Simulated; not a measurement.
CsGeI$_{3}$: one input, then a changed one

The cell is the one relaxed in the Materials Project (mp-28377), not relaxed further here; entries there can be hypothetical. The listed cell was then made from it by scaling, straining or moving an atom.

First run: DFT, PBEsol, all-electron PAW with datasets made for the crystal, scalar-relativistic.

Command: `dft run input.yaml --threads 2 --pin off --max-ram 5120MiB --backend cpu --events-out ev --progress --plain --runs-dir out` The run took 41 s on 2 threads of Intel(R) Xeon(R) Processor @ 2.70GHz, with other jobs on the host, peak memory 1.2 GiB.

```yaml
crystal:
  lattice:
    - [4.3533663492, -4.2241864609, 0.0]
    - [4.3533663492, 4.2241864609, 0.0]
    - [-0.3242691599, 0.0, 6.1194964228]
  atoms:
    - { symbol: Cs, position: [0.91098662, 0.91098662, 0.5866124] }
    - { symbol: Ge, position: [0.37264984, 0.37264984, 0.13413902] }
    - { symbol: I, position: [0.41162116, 0.41162116, 0.58076908] }
    - { symbol: I, position: [0.91992821, 0.40881417, 0.09323975] }
    - { symbol: I, position: [0.4145568523, 0.9256708923, 0.09323975] }
kpoints:
  mp_grid: { grid: [4, 4, 4] }
scf:
  occupations: { method: fermi_dirac, width: 0.03 }
hamiltonian:
  xc: pbesol
  pseudopotentials: { kind: all_electron, datasets: crystal }
output:
  forces: true
  stress: true
  eigenvalues: true
  efg: { contact_densities: true }
```

Result: converged; pressure -0.61 GPa; largest force 0.169 eV/Å; gap on the k mesh 1.00 eV; 9 SCF iterations.

No spin–orbit coupling, which matters for the heavy atoms here.

The input is then changed:

```diff
@@ -15,5 +15,5 @@
   occupations: { method: fermi_dirac, width: 0.03 }
 hamiltonian:
-  xc: pbesol
+  xc: lda
   pseudopotentials: { kind: all_electron, datasets: crystal }
 output:
```

Question: Predict the outcome of the changed run.

Answer: It converged; pressure -1.52 GPa; largest force 0.117 eV/Å; gap on the k mesh 1.02 eV; 9 SCF iterations.

The results part of its log:

```
SCF 1 converged in 9 iterations: F = -849215.950416 eV  dr2 = 1.29e-8
  Residual-converged pass: ⟨swp⟩=4.0  Hψ=2813  notcnv=0  max |occ|·‖R‖ = 6.1e-6 eV (tolerance 6.7e-6 eV)  dr2=1.25e-8  dr2_onsite=1.28e-8  max |Δocc| = 4.2e-13
  greatest PAW one-centre occupation: 0.992 electrons in one spin orbital (limit 2), on the Ge atom at site 1 (counted from 0), in its partial waves of l = 2
SCF converged after 9 iterations
Free energy (F): -849215.950416 eV
Harris-Foulkes:  -849215.950416 eV  (|F-HF|=8.85e-9)
Internal energy: -849215.950416 eV  (E = F + TS)
E sigma→0 (E₀):  -849215.950416 eV
Past the cutoff: the bands carry plane waves up to 1.75 times it, of which those up to 1.5 times it add -0.000361 eV an atom, each by itself; the spheres take 0.000139 eV an atom off the energy for waves past 1.75 times it
By the cutoff:   a pressure is off by up to 0.005 GPa (1.2 times the spheres' own share and the shells' term, over an atom's volume, and 0.004 GPa: a bound that held against runs at twice the plane waves)
Past the cutoffs: a stress includes 0.0010 GPa for waves and charges beyond them, in addition to the slope of what the spheres take
In the spheres:  the bands' charges fall short by 1.1e-6 e at most (sound up to 1e-3), those of shells solved beside the bands by 1.9e-7 e (sound up to 5e-4)
Fermi energy:    6.368022 eV
--- Per-component energies (eV) ---
  The terms above E_closure are by the made datasets' own strengths, without shells solved beside the bands.
--- Forces (eV/Å), atoms counted from 1 ---
  atom   1  Cs    -0.00048413     0.00280597     0.00166304
  atom   2  Ge     0.07535893     0.05671406    -0.02439729
  atom   3  I      0.00558464     0.00688032     0.04302852
  atom   4  I      0.00345441     0.01380280    -0.00652704
  atom   5  I     -0.08391986    -0.08020704    -0.01375805
  max |Σ_I F_I| component: 9.18e-6 eV/Å
--- Stress (GPa, compression-positive) ---
       -1.433043       0.072408       0.002957
        0.072408      -1.489801       0.009601
        0.002957       0.009601      -1.628472
  P = ⅓ Tr σ = -1.5171 GPa (-15.171 kbar)
  It holds what live shells' own plane waves past their cutoff add
--- PAW observables at the nuclei: V_zz in 10²¹ V/m², potentials from the cell's mean, atoms counted from 1 ---
  atom   1  Cs V_zz =    +1.028309   η = 0.1030   by run symmetry: allowed
            electrostatic potential = -9367.856172 V   contact ρ = 1892892.857392 e/Å³
  atom   2  Ge V_zz =    -1.587721   η = 0.3488   by run symmetry: allowed
            electrostatic potential = -4314.158539 V   contact ρ = 209332.071895 e/Å³
  atom   3  I  V_zz =   +45.492351   η = 0.0130   by run symmetry: allowed
            electrostatic potential = -8881.379812 V   contact ρ = 1597430.662577 e/Å³
  atom   4  I  V_zz =   +45.177824   η = 0.0207   by run symmetry: allowed
            electrostatic potential = -8881.403552 V   contact ρ = 1597430.922324 e/Å³
  atom   5  I  V_zz =   +45.564859   η = 0.0163   by run symmetry: allowed
            electrostatic potential = -8881.369964 V   contact ρ = 1597430.925906 e/Å³
--- Band table (eV; the first three rows and the last of 36) ---
  k-point 0: bands = ["-18.8774", "-18.8761", "-18.8617", "-18.8601", "-18.8540", "-15.6023", "-7.0481", "-6.1724", "-6.1447", "-2.3451", "-2.3435", "-2.3396", "-1.1983", "1.8284", "1.8608", "2.2706", "4.1506", "4.1726", "4.3684", "4.4675", "4.4812", "4.4893", "8.5623", "9.2212"]
  k-point 1: bands = ["-18.8774", "-18.8760", "-18.8617", "-18.8601", "-18.8540", "-15.6020", "-6.9759", "-6.2525", "-6.1504", "-2.3387", "-2.3368", "-2.3284", "-1.4003", "1.8811", "1.8923", "2.8749", "4.0303", "4.0829", "4.2366", "4.2560", "4.4060", "4.5010", "8.9388", "9.2523"]
  k-point 2: bands = ["-18.8773", "-18.8760", "-18.8617", "-18.8601", "-18.8540", "-15.6017", "-6.8805", "-6.3624", "-6.1496", "-2.3331", "-2.3308", "-2.3208", "-1.5607", "1.9398", "1.9558", "3.3277", "3.9064", "3.9509", "4.1094", "4.1891", "4.3608", "4.7658", "7.7280", "9.8221"]
  k-point 35: bands = ["-18.8773", "-18.8760", "-18.8617", "-18.8601", "-18.8541", "-15.6006", "-6.6071", "-6.3483", "-6.3226", "-2.5889", "-2.3746", "-2.3726", "-2.3696", "2.9759", "3.1186", "3.1244", "3.7271", "3.7893", "4.8956", "4.9121", "4.9347", "5.8577", "6.8784", "7.2436"]
```
